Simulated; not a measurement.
The calculation used DFT PBE, scalar-relativistic, plane waves, PAW. All cells share a 420 eV cutoff and Γ-centred k meshes spaced at most about 0.3 Å⁻¹ (2π included). No spin polarisation.

These are static total energies at zero pressure.

Two relaxed structures of WF6:

1. Space group Pnma (No. 62), orthorhombic, a = 10.452 Å, b = 9.488 Å, c = 5.523 Å. W has 6 F at 1.85–1.86 Å; F on a site of symmetry 1 is surrounded by 1 W at 1.85 Å; F on a site of symmetry m is surrounded by 1 W at 1.85 Å; around F on a second site of symmetry m lies 1 W at 1.86 Å; around F on a second site of symmetry 1 lies 1 W at 1.85 Å.

2. Space group P4/mnc (No. 128), tetragonal, a = 6.377 Å, c = 7.273 Å. W has 6 F at 1.85–1.86 Å; F on a site of symmetry 4 has 1 W at 1.85 Å; around F on a site of symmetry m lies 1 W at 1.86 Å.

Question: Which is lower in energy, and by how much?

Answer: Cell 1 is lower, by 4 meV/atom. Cell 1 has space group Pnma (No. 62), 19.6 Å³/atom and a gap of 5.17 eV on its mesh; cell 2 has space group P4/mnc (No. 128), 21.1 Å³/atom and a gap of 5.17 eV. Origin: cell 1, reached from a Materials Project cell; cell 2, invented.

No dispersion correction is applied, so the spacing and binding between layers, chains or molecules are poorly described (Pnma, P4/mnc), and this can change margins and order among such cells. Spin–orbit coupling, which can matter for W, is left out. Kohn–Sham gaps at this level usually fall short of measured ones. Cells relaxed within their symmetry can be saddle points.
